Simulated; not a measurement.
# ZrS (P-1): optical spectrum with B3LYP

Aim: the optical spectrum of ZrS with B3LYP.

Program: an electronic-structure code. These are calculated values, not measurements. Logs are shortened: lines on timing, memory, paths and dates and some standing lists are left out, and cuts for length are marked.

### 1 The cell of the first run

The typed cell holds 2 atoms: a = 3.711 Å, b = 3.738 Å, c = 3.710 Å, α = 59.67°, β = 60.55°, γ = 59.07°.

### 2 Optical spectrum, B3LYP, spin-orbit coupling, no magnetisation (cell strained at random at fixed volume)

input.yaml reads:

```yaml
crystal:
  lattice:
    - [0.012197, 2.589137, 2.658035]
    - [2.63078, 0.015371, 2.654862]
    - [2.6456, 2.600784, 0.000551]
  atoms:
    - { symbol: Zr, position: [0.0, 0.0, 0.0] }
    - { symbol: S, position: [0.5, 0.5, 0.5] }
hamiltonian:
  xc: b3lyp
  pseudopotentials: { kind: paw_fr }
magnetization:
  noncollinear: true
  spin_orbit: true
kpoints:
  mp_grid: { grid: [5, 5, 5] }
scf:
  occupations: { method: fermi_dirac, width: 0.1 }
  n_extra_bands: 12
output:
  eigenvalues: true
  optics: { e_range: [0, 14], sigma: 0.1 }
```

Potentials or basis: built-in PAW.

Started as:

```bash
$ dft run input.yaml --threads 2 --pin off --max-ram 5632MiB --backend cpu --events-out ev --progress --plain --runs-dir out
```

Log:

```text
Warning: RAYON_NUM_THREADS=2 ignored (pool sized by the plan → 2); use --threads N
scf.n_extra_bands = 12 over 18 filled bands (N_el = 18.0): the run solves 30 bands
Engine: dft, x86_64-unknown-linux-gnu
Pseudopotentials: kind: paw_fr
Pseudopotential: Zr, paw_fr, valence charge 12, recommended cutoff 420 eV (normal), Zr.paw#standard-fr
Pseudopotential: S, paw_fr, valence charge 6, recommended cutoff 420 eV (normal), S.paw#standard-fr
Functional definition: B3LYP
  parameter a0 = 0.2
  parameter ax = 0.72
  parameter ac = 0.81
  exchange = (1 - a0 - ax)*slater_x + ax*b88_x + a0*exact_x
  correlation = (1 - ac)*vwn_rpa_c + ac*lyp_c
non-collinear run that drives no moment, with spin-orbit: no starting moment large enough to seed its density (crystal.atoms[].spin), no starting occupations that ask for one, no magnetisation constraint and no magnetic field, so the semilocal B_xc is pinned to zero
Crystal: 2 atoms, lattice volume = 36.176 Å³
Basis set: ecut = 420 eV, 717 PW (Γ), exchange–correlation on 50×50×50 points (8 copies of the dense FFT grid, shifted against one another)
Bands: 30, of which v1, the nominal top of the filled ones, is band 18 counted from 1 (17 counted from 0)
Symmetry: 2 space group operations + 2 with time reversal
Magnetic group: BNS 2.5 (UNI 5), of the structure as read, at distance tolerance 3.3e-5 Å
k-points: 63 of 125
Projection manifold: j_resolved (fully-relativistic pseudo-atomic orbitals)
Non-local potential: Zr, projectors of the file, l = 0: 3, l = 1: 4, l = 2: 4, l = 3: 4
Non-local potential: S, projectors of the file, l = 0: 2, l = 1: 4, l = 2: 4
PAW form: soft (Blöchl's): semilocal exchange-correlation on the pseudo side does not see the compensation charge
PAW frozen core: Zr, regenerated for the run's functional, and the local potential with it (the file was generated under x = pbe(κ = 0.804, μ = 0.2195149727645171), c = pbe(β = 0.06672455060314922))
PAW frozen core: S, regenerated for the run's functional, and the local potential with it (the file was generated under x = pbe(κ = 0.804, μ = 0.2195149727645171), c = pbe(β = 0.06672455060314922))
PAW one-centre angular grid: Zr, 590 points (default); XC on 64 Gauss nodes
PAW one-centre angular grid: S, 110 points (default); XC on 64 Gauss nodes
Initial density: superposition of atomic densities (chi_scale 0.1, normalization cell, long waves kept (reshape's long-wave potential 0.00 eV rms))
Initial wavefunctions: pseudopotential atomic-orbital guess
Functional: x = 0.1 slater + 0.9 b88, c = 0.19 vwn_rpa + 0.81 lyp, warm-up for x = 0.08 slater + 0.72 b88 + 0.2 exact, c = 0.19 vwn_rpa + 0.81 lyp
SCF iter   1: F=—  HF=-5102.844635 eV  |F-HF|=—  |Δ(HF+E_count)|=         —  Δρ=2.56e-2  dr2=2.59e-1  dr2_m=0.00e0 (ungated)  ethr=1.00e-1  |M|=0.00e0 ∫|m|=0.00e0 μB  |m|>n=0.0e0 m-floor=0.0e0 τ_xc=0.0e0  β_m=0.30  ⟨swp⟩=4.8  Hψ=6504  notcnv=0
preconditioner: auto → Kerker (q_TF=auto, 2.429 Å⁻¹)  [metal: Δε(μ)=0.084 eV  Ē_g=9.856 eV  σ=0.100 eV  W_gap=0.20  n_scr=14 (ndim 8)  ℏωp=19.5 eV  f_vac=0.000  D(μ)=0.84/eV (n_scr^D=0)]
spin=Noncollinear: Kerker preconditioning applied to the charge; magnetization (m_x, m_y, m_z) channels mix plain (no charge-response kernel on spin).
SCF iter   2: F=—  HF=-5102.829378 eV  |F-HF|=—  |Δ(HF+E_count)|=   1.53e-2  Δρ=1.81e-2  dr2=1.23e-1  dr2_m=0.00e0 (ungated)  ethr=1.44e-3  |M|=0.00e0 ∫|m|=0.00e0 μB  |m|>n=0.0e0 m-floor=0.0e0 τ_xc=0.0e0  β_m=0.64  ⟨swp⟩=3.4  Hψ=4670  notcnv=0  defer=16
iter 3 solved again at ethr=2.74e-5 eV; its pass at ethr=6.85e-4 eV (dr2=4.93e-3 eV) is discarded
SCF iter   3: F=—  HF=-5102.804383 eV  |F-HF|=—  |Δ(HF+E_count)|=   2.50e-2  Δρ=4.18e-3  dr2=5.35e-3  dr2_m=0.00e0 (ungated)  ethr=2.74e-5  |M|=0.00e0 ∫|m|=0.00e0 μB  |m|>n=0.0e0 m-floor=0.0e0 τ_xc=0.0e0  β_m=0.82  ⟨swp⟩=3.0  Hψ=8298  notcnv=0
SCF iter   4: F=—  HF=-5102.804787 eV  |F-HF|=—  |Δ(HF+E_count)|=   4.04e-4  Δρ=1.24e-3  dr2=6.63e-4  dr2_m=0.00e0 (ungated)  ethr=2.74e-5  |M|=0.00e0 ∫|m|=0.00e0 μB  |m|>n=0.0e0 m-floor=0.0e0 τ_xc=0.0e0  β_m=0.83  ⟨swp⟩=2.1  Hψ=3144  notcnv=0
[... 37 lines left out ...]
SCF iter   7: F=—  HF=-5104.234037 eV  |F-HF|=—  |Δ(HF+E_count)|=   7.96e-6  Δρ=1.25e-5  dr2=1.63e-7  dr2_m=0.00e0 (ungated)  ethr=4.25e-11  |M|=0.00e0 ∫|m|=0.00e0 μB  |m|>n=0.0e0 m-floor=0.0e0 τ_xc=0.0e0  β_m=0.68  ⟨swp⟩=4.8  Hψ=6159  notcnv=0  defer=6
SCF iter   8: F=—  HF=-5104.234037 eV  |F-HF|=—  |Δ(HF+E_count)|=   3.76e-8  Δρ=6.50e-6  dr2=1.98e-7  dr2_m=0.00e0 (ungated)  ethr=4.25e-11  |M|=0.00e0 ∫|m|=0.00e0 μB  |m|>n=0.0e0 m-floor=0.0e0 τ_xc=0.0e0  β_m=0.72  ⟨swp⟩=4.7  Hψ=5774  notcnv=0  defer=6
SCF iter   9: F=—  HF=-5104.234037 eV  |F-HF|=—  |Δ(HF+E_count)|=   9.01e-7  Δρ=3.65e-6  dr2=3.43e-8  dr2_m=0.00e0 (ungated)  ethr=4.25e-11  |M|=0.00e0 ∫|m|=0.00e0 μB  |m|>n=0.0e0 m-floor=0.0e0 τ_xc=0.0e0  β_m=0.86  ⟨swp⟩=3.8  Hψ=4553  notcnv=0  defer=6
SCF iter  10: F=-5104.234038 eV  HF=-5104.234038 eV  |F-HF|=3.42e-10  |Δ(HF+E_count)|=   1.56e-7  Δρ=1.29e-6  dr2=3.52e-9  dr2_m=0.00e0 (ungated)  ethr=2.57e-11  |M|=0.00e0 ∫|m|=0.00e0 μB  |m|>n=0.0e0 m-floor=0.0e0 τ_xc=0.0e0  ⟨swp⟩=3.6  Hψ=4517  notcnv=0  defer=8
SCF 3 stopped early in 10 iterations: F = -5104.234038 eV  dr2 = 3.52e-9
hybrid outer 2: dexx = +2.659e-4 eV, tail = 1.64e-6 eV, Δε = 6.95e-2 eV (about 3.53e-3 eV left of the loop's levels)
Projection manifold: j_resolved (fully-relativistic pseudo-atomic orbitals)
Frozen-core exchange: fock
SCF iter   1: F=—  HF=-5104.234038 eV  |F-HF|=—  |Δ(HF+E_count)|=         —  Δρ=2.97e-6  dr2=2.23e-9  dr2_m=0.00e0 (ungated)  ethr=4.17e-10  |M|=0.00e0 ∫|m|=0.00e0 μB  |m|>n=0.0e0 m-floor=0.0e0 τ_xc=0.0e0  β_m=0.30  ⟨swp⟩=5.5  Hψ=4882  notcnv=0
preconditioner: auto → Kerker (q_TF=auto, 2.429 Å⁻¹)  [metal: Δε(μ)=0.197 eV  Ē_g=11.824 eV  σ=0.100 eV  W_gap=0.45  n_scr=14 (ndim 8)  ℏωp=19.5 eV  f_vac=0.000  D(μ)=0.24/eV (n_scr^D=0)]
spin=Noncollinear: Kerker preconditioning applied to the charge; magnetization (m_x, m_y, m_z) channels mix plain (no charge-response kernel on spin).
SCF iter   2: F=—  HF=-5104.234038 eV  |F-HF|=—  |Δ(HF+E_count)|=   1.69e-9  Δρ=1.95e-6  dr2=1.15e-9  dr2_m=0.00e0 (ungated)  ethr=8.09e-12  |M|=0.00e0 ∫|m|=0.00e0 μB  |m|>n=0.0e0 m-floor=0.0e0 τ_xc=0.0e0  β_m=0.65  ⟨swp⟩=2.7  Hψ=3208  notcnv=0  defer=10
SCF iter   3: F=—  HF=-5104.234038 eV  |F-HF|=—  |Δ(HF+E_count)|=   2.64e-9  Δρ=6.80e-7  dr2=2.25e-10  dr2_m=0.00e0 (ungated)  ethr=3.73e-12  |M|=0.00e0 ∫|m|=0.00e0 μB  |m|>n=0.0e0 m-floor=0.0e0 τ_xc=0.0e0  β_m=0.82  ⟨swp⟩=2.7  Hψ=3210  notcnv=0  defer=10
SCF iter   4: F=—  HF=-5104.234038 eV  |F-HF|=—  |Δ(HF+E_count)|=  2.45e-10  Δρ=2.39e-7  dr2=8.93e-11  dr2_m=0.00e0 (ungated)  ethr=1.00e-12  |M|=0.00e0 ∫|m|=0.00e0 μB  |m|>n=0.0e0 m-floor=0.0e0 τ_xc=0.0e0  β_m=0.91  ⟨swp⟩=2.3  Hψ=3113  notcnv=0
SCF iter   5: F=—  HF=-5104.234038 eV  |F-HF|=—  |Δ(HF+E_count)|=  4.35e-10  Δρ=1.72e-7  dr2=1.99e-11  dr2_m=0.00e0 (ungated)  ethr=1.00e-12  |M|=0.00e0 ∫|m|=0.00e0 μB  |m|>n=0.0e0 m-floor=0.0e0 τ_xc=0.0e0  β_m=0.96  ⟨swp⟩=2.2  Hψ=3104  notcnv=0
SCF iter   6: F=-5104.234038 eV  HF=-5104.234038 eV  |F-HF|=1.82e-12  |Δ(HF+E_count)|=  7.46e-11  Δρ=5.87e-8  dr2=1.52e-12  dr2_m=0.00e0 (ungated)  ethr=1.00e-12  |M|=0.00e0 ∫|m|=0.00e0 μB  |m|>n=0.0e0 m-floor=0.0e0 τ_xc=0.0e0  ⟨swp⟩=2.0  Hψ=3084  notcnv=0
SCF 4 converged in 6 iterations: F = -5104.234038 eV  dr2 = 1.52e-12
hybrid outer 3: dexx = +2.950e-8 eV, tail = 6.16e-10 eV, Δε = 8.10e-4 eV (about 6.38e-5 eV left of the loop's levels)
Exchange-term sweep: 0 of 63 (spin, k) points
Exchange-term sweep: 4 of 63 (spin, k) points
Exchange-term sweep: 7 of 63 (spin, k) points
Exchange-term sweep: 10 of 63 (spin, k) points
Exchange-term sweep: 13 of 63 (spin, k) points
Exchange-term sweep: 16 of 63 (spin, k) points
[... 13 lines left out ...]
Exchange-term sweep: 60 of 63 (spin, k) points
Exchange-term sweep: 63 of 63 (spin, k) points
hybrid SCF converged: 3 outer / 23 inner (+10 warm-up), last move |dexx| = 2.95e-8 eV, tail = 6.16e-10 eV
Magnetization: |M| = 0.0000 μB,  M = (+0.0000, +0.0000, +0.0000) μB
Absolute magnetization: 0.0000 μB (∫|m|)
  site 0: m = (+0.0000, +0.0000, +0.0000) μB, |m| = 0.0000 μB  (R = 1.07 Å)
  site 1: m = (+0.0000, +0.0000, +0.0000) μB, |m| = 0.0000 μB  (R = 1.07 Å)
Free energy (F): -5104.234038 eV
Frozen-core exchange: fock
Harris-Foulkes:  -5104.234038 eV  (|F-HF|=1.82e-12)
Internal energy: -5104.224872 eV  (E = F + TS)
E sigma→0 (E₀):  -5104.229455 eV
Entropy (-TS):   -0.009166 eV (-4.583 meV/atom)
Fermi energy:    15.186744 eV
--- Per-component energies (eV) ---
  E_band       = -97.996908
  E_kinetic    = 445.786786
  E_local      = -701.242119  (includes V_loc(G=0)·N_el)
  E_nonlocal   = 108.418143
  E_hartree    = 220.899153
  E_xc         = -212.974827
  E_vxc        = -227.932429  (∫ρ·V_xc dr)
  E_exx        = -40.247690  (= α·E_x^exact, valence–valence)
  E_paw        = -3577.833474  (= ΣΔE_a)
  E_vpaw       = -84.330242  (= ΣTr[D̂ρ^β])
  E_aug_tail   = 0.000028  (compensation charges beyond the density's cutoff)
  E_ewald      = -1346.779473
  E_core_change = -0.251399  (= ΣΔE_core)
  E_smearing   = -0.009166  (= −TS)
  E_closure    = -0.000000  (closes the sum)
  Σ components = -5104.234038   (vs F -5104.234038, Δ=9.09e-13)
--- Band table (eV; the first three rows and the last of 63) ---
  k-point 0: bands = ["-38.4933", "-38.4933", "-16.5761", "-16.5761", "-14.7645", "-14.7645", "-14.7503", "-14.7503", "-2.8433", "-2.8433", "10.4265", "10.4265", "10.5601", "10.5601", "10.6094", "10.6094", "13.0641", "13.0641", "13.1595", "13.1595", "13.3838", "13.3838", "14.2389", "14.2389", "14.3405", "14.3405", "17.6708", "17.6708", "23.1511", "23.1511"]
  k-point 1: bands = ["-38.4834", "-38.4834", "-16.6248", "-16.6248", "-14.8644", "-14.8644", "-14.7664", "-14.7664", "-2.3439", "-2.3439", "8.3759", "8.3759", "9.2059", "9.2059", "9.2777", "9.2777", "14.0196", "14.0196", "14.1065", "14.1065", "14.2429", "14.2429", "16.6992", "16.6992", "16.8676", "16.8676", "19.4678", "19.4678", "24.0717", "24.0717"]
  k-point 2: bands = ["-38.4670", "-38.4670", "-16.7084", "-16.7084", "-15.0165", "-15.0165", "-14.7850", "-14.7850", "-1.3977", "-1.3977", "6.0981", "6.0981", "8.0747", "8.0747", "8.1307", "8.1307", "16.0909", "16.0909", "16.3959", "16.3959", "16.4652", "16.4652", "18.9520", "18.9520", "20.1241", "20.1241", "20.4155", "20.4155", "22.5203", "22.5203"]
  k-point 62: bands = ["-38.4594", "-38.4594", "-16.7308", "-16.7308", "-15.0283", "-15.0283", "-14.8475", "-14.8475", "-1.3831", "-1.3831", "6.3682", "6.3682", "7.9572", "7.9572", "8.1099", "8.1099", "15.7566", "15.7566", "16.5564", "16.5564", "16.8557", "16.8557", "18.6580", "18.6580", "20.1716", "20.1716", "20.3884", "20.3884", "22.9026", "22.9026"]
```

It took 1.8 min on 2 threads of AMD EPYC 9R14 (Zen 4), shared host; peak memory 3.6 GiB.

Results:

* Free energy: -5104.2340 eV
* Band gap on the k mesh: none (metal or under the smearing width)

Levels at points of the mesh, in eV from the Fermi level:
```
           k point  band 14  band 15  band 16  band 17  band 18  band 19  band 20  band 21  band 22  band 23
(0.00, 0.00, 0.00)    -4.63    -4.58    -4.58    -2.12    -2.12    -2.03    -2.03    -1.80    -1.80    -0.95
```

Caveat: the k mesh is coarse (spacing up to 0.42 Å⁻¹), so the values aren't converged, least of all with exact exchange.
